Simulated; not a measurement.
The system is GaCuSe2.

```
CELL_PARAMETERS angstrom
3.77442 0.00000 0.00000
0.00000 3.77442 0.00000
0.00000 0.00000 5.26589
ATOMIC_POSITIONS crystal
Se 0.50000 0.50000 0.00000
Se 0.00000 0.00000 0.50000
Ga 0.50000 0.50000 0.50000
Cu 0.00000 0.00000 0.00000
```

Measurements of this composition are mostly on another form, of space group No. 122.

```yaml
Program: an electronic-structure code
Task: single point
Functional: PBE
Potentials_or_basis: built-in PAW
Cutoff: "420 eV (not typed: the program's choice for these potentials)"
k_mesh: 7 × 7 × 5
Occupations: fermi-dirac, width 0.05 eV
Spin: no spin polarisation
```

On this cell: pressure 0.1 GPa; largest force under 0.003 eV/Å; band gap on the k mesh none (metal or under the smearing width).

The same run follows on a disturbed copy (atoms moved at random, drawn with an rms of 0.05 Å):

```
Se Ga Cu
1.0
     3.77442    0.00000    0.00000
     0.00000    3.77442    0.00000
     0.00000    0.00000    5.26589
Se Ga Cu
2 1 1
Direct
  0.50791 0.51412 0.00523
  0.00298 0.99626 0.49986
  0.50608 0.50426 0.50745
  0.01200 0.98956 0.01023
```

What does the disturbed cell give?

The energy (extrapolated to zero smearing) moves by +2.6 meV/atom; pressure 0.3 GPa; largest force 0.160 eV/Å; band gap on the k mesh none (metal or under the smearing width).

Forces on the atoms (eV/Å):
```
Se   0.005 -0.141 -0.024
Se   0.049  0.108  0.108
Ga  -0.019 -0.082  0.014
Cu  -0.035  0.115 -0.098
```

Stress tensor (GPa, compression positive):
```
 0.63 -0.03  0.00
-0.03  0.50  0.03
 0.00  0.03 -0.15
```

Caveats: the run has no spin polarisation.

Of two timed runs behind this (PBE single point; inputs of 4 atoms), the shorter took 1.5 s of wall time and the longer 8.5 s, on 2 threads of Intel Xeon 6975P-C (Granite Rapids). Launch command: `dft run input.yaml --threads 2 --pin off --max-ram 5120MiB --backend cpu --events-out ev --progress --plain --runs-dir out`. The hosts were shared, and the program was a development build.
